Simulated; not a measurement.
Computed with DFT PBE, scalar-relativistic, plane waves, PAW. Settings: cutoff 420 eV, Γ-centred meshes spaced at most about 0.3 Å⁻¹ (2π included), Gaussian smearing. No spin polarisation.

Each guess is relaxed in cell and atoms at zero pressure, on a coarse mesh first where it starts far from rest and then on a converged one. The steps can't lower the symmetry of the start, but it can rise. Energies are static (0 K, no zero-point motion).

This guess for SnO isn't its lowest structure:

```cif
data_structure
_symmetry_space_group_name_H-M 'P6_3/mmc'
_symmetry_Int_Tables_number 194
_cell_length_a 3.5685
_cell_length_b 3.5685
_cell_length_c 4.2830
_cell_angle_alpha 90.000
_cell_angle_beta 90.000
_cell_angle_gamma 120.000
_cell_volume 47.23
loop_
_atom_site_label
_atom_site_type_symbol
_atom_site_symmetry_multiplicity
_atom_site_Wyckoff_symbol
_atom_site_fract_x
_atom_site_fract_y
_atom_site_fract_z
_atom_site_occupancy
Sn1 Sn 2 d 0.33333 0.66667 0.75000 1
O1 O 2 b 0.00000 0.00000 0.25000 1
```

Q: What does it relax into?

A: P6_3/mmc at 11.8 Å³/atom → P6_3/mmc at 28.7 Å³/atom. Conventional cell: a = 3.900 Å, c = 8.732 Å. Around Sn lie 3 O at 2.25 Å; O has 3 Sn at 2.25 Å.

```
Sn O
1.0
     3.89956    0.00000    0.00000
    -1.94978    3.37712    0.00000
     0.00000    0.00000    8.73186
Sn O
2 2
Direct
  0.33333 0.66667 0.75000
  0.66667 0.33333 0.25000
  0.00000 0.00000 0.25000
  0.00000 0.00000 0.75000
```

Q: How far does this end lie above the lowest form of SnO relaxed in the same way, and what is that form?

A: It lies 0.63 eV/atom above the lowest of the 10 forms computed, a structure that the Crystallography Open Database (COD) lists, of the litharge type. Space group P4/nmm (No. 129), tetragonal, a = 3.868 Å, c = 5.070 Å. Around Sn lie 4 O at 2.25 Å; O is surrounded by 4 Sn at 2.25 Å and 4 O at 2.73 Å. That form has 19.0 Å³/atom and a gap of 0.50 eV on its mesh; the guess's end has 0.12 eV. Counting O atoms around Sn (those within 1.25 times the shortest such distance or 1.15 times the sum of covalent radii, 1.27 where that leaves under three), the guess's end has Sn 3 and the lowest form has Sn 4.

Weakly bound directions are ill-defined at this level, which has no dispersion term (P4/nmm, P6_3/mmc), and this can change margins and order among such cells. Kohn–Sham gaps at this level usually fall short of measured ones. Some structure types and database cells were kept out of the candidates from the start, so a known form may be missing.

The compressed start has come apart into flat, boron nitride-like honeycomb sheets, with Sn and O in the same plane. Most of the expansion is along c and opens space between the sheets rather than lengthening the bonds within them.

The high energy fits the chemistry of Sn(II). In litharge, Sn sits at the apex of a square pyramid of O, and its 5s electrons, mixed with Sn 5p through the antibonding Sn 5s–O 2p states, form a lone pair pointing into the space between layers. In the flat sheet, the mirror plane through Sn forbids such a one-sided lone pair. Sn also has only three O neighbours instead of four, at the same 2.25 Å, so the lost bond isn't made up for by shorter ones. Both probably contribute to the 0.63 eV/atom, though the total energies don't separate them.

Since the relaxation couldn't break the mirror plane, the flat sheet isn't shown to be a local minimum; buckling, which would let the lone pair form, is a likely way down in energy.
